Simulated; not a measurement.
## CsCl: stiffness from a series of strains

```yaml
crystal:
  lattice:
    - [0.00000, 3.51000, 3.51000]
    - [3.51000, 0.00000, 3.51000]
    - [3.51000, 3.51000, 0.00000]
  atoms:
    - { symbol: Cs, position: [0.00000, 0.00000, 0.00000] }
    - { symbol: Cl, position: [0.50000, 0.50000, 0.50000] }
```

Atom numbers follow the list: Cs1, Cl2.

The cell is COD entry 9008620, as deposited and not checked against the literature; nothing was relaxed.

No spin–orbit coupling, which matters for the heavy atoms here.

Level of theory: DFT, LDA, all-electron LAPW, scalar-relativistic.

The runs use a Γ-centred 6×6×6 k mesh, Fermi–Dirac smearing of 0.02 eV, basis error target 0.5 meV/atom, no spin polarisation.

The strain is applied along the Cartesian axes of the cell as listed (the other components stay zero). Fractional coordinates are held (clamped ions).

σ is the change of stress from the unstrained cell, whose pressure is -1.73 GPa (positive in compression); in σ tension is positive, so slopes are stress–strain coefficients at that pressure.

Only quantities that a quadratic follows smoothly over the whole series are listed; rougher ones are left out.

```
    εzz  σzz (GPa)  σxx (GPa)
-0.0200      -0.52      -0.07
 0.0000       0.00       0.00
 0.0100       0.20       0.03
 0.0200       0.36       0.06
```

Task: Fit the series and read off the stiffness at zero strain.

Result: Least-squares fits y = p0 + p1 x + p2 x² to the rows give σzz (GPa): p1 = 22, p2 = -200; σxx (GPa): p1 = 3.24, p2 = -11. So C11 = 22 GPa and C12 = 3 GPa, which gives B = (C11 + 2 C12)/3 = 9 GPa.

Task: One run, at εzz = -0.0100, is withheld. Predict its row.

Result: The fits give -0.24, -0.03; the run gave -0.24, -0.03.

Cost: 5 timed runs behind this (inputs of 2 atoms) took 8.1 to 11 s of wall time each (median 8.2 s), on one thread of Arm Neoverse V1 or Arm Neoverse V2. Launch command: `dft run input.yaml --threads 1 --pin off --max-ram 3072MiB --backend cpu --events-out ev --progress --plain --runs-dir out`. The hosts were shared with other jobs. The program was a development build.
